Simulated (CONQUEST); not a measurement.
Wanted: the native input for a CONQUEST 1.3 run.

```
Task                : single point
Functional          : PBE
Potentials or basis : PseudoDojo NC PBE, DZP, grid cutoff 150 Ha
k mesh              : 7 × 7 × 5
Occupations         : fermi-dirac, width 0.05 eV
Spin                : no spin polarisation
Solver              : diagonalisation
SCF tolerance       : 1e-06
```

GaAs:

```xyz
4
Lattice="3.9978 0.0000 0.0000 0.0000 3.9978 0.0000 0.0000 0.0000 5.6537" Properties=species:S:1:pos:R:3 pbc="T T T"
As    0.0330    2.0351    1.4069
As    2.0319    0.0362    4.2337
Ga    1.9547    1.9995    2.8805
Ga    3.9535    0.0006    0.0536
```

The cell isn't the ideal one: atoms moved at random, drawn with an rms of 0.05 Å.

These files were run (other wordings do the same):

Conquest_input

```
IO.Title GaAs
IO.Coordinates coords.dat
IO.FractionalAtomicCoords T
IO.Iprint 2
IO.Iprint_init 1
General.NumberOfSpecies 2
General.PseudopotentialType hamann
AtomMove.TypeOfRun static
AtomMove.FullStress T
Grid.GridCutoff 150
DM.SolutionMethod diagon
Diag.MPMesh T
Diag.GammaCentred T
Diag.MPMeshX 7
Diag.MPMeshY 7
Diag.MPMeshZ 5
Diag.kT 0.00183747
minE.SCTolerance 1e-6
SC.MaxIters 100
IO.AtomChargeOutput T
%block ChemicalSpeciesLabel
1 74.920 As
2 69.720 Ga
%endblock
```

coords.dat

```
    7.5546896704     0.0000000000     0.0000000000
    0.0000000000     7.5546896704     0.0000000000
    0.0000000000     0.0000000000    10.6839445908
4
  0.0082650000   0.5090610000   0.2488440000 1 T T T
  0.5082650000   0.0090610000   0.7488440000 1 T T T
  0.4889370000   0.5001580000   0.5094880000 2 T T T
  0.9889370000   0.0001580000   0.0094880000 2 T T T
```

Potentials or basis: PseudoDojo NC PBE, DZP, grid cutoff 150 Ha.

Launch:

```sh
$ Conquest
```

It gave:

```
Pressure               : 4.3 GPa
Largest force          : 0.937 eV/Å
Band gap on the k mesh : 0.22 eV
Mulliken charges       : As -0.57; Ga +0.57 e
```

Caveat: Mulliken charges move with the basis; an odd mesh through Γ misses points on the zone boundary, where band edges often lie; the basis of atomic orbitals isn't converged, which shifts pressures, moduli and gaps.

Wall time 2 min on 1 thread of Intel(R) Xeon(R) Platinum 8259CL CPU @ 2.50GHz (Skylake/Cascade Lake), on a shared host, peak memory 1.2 GiB.
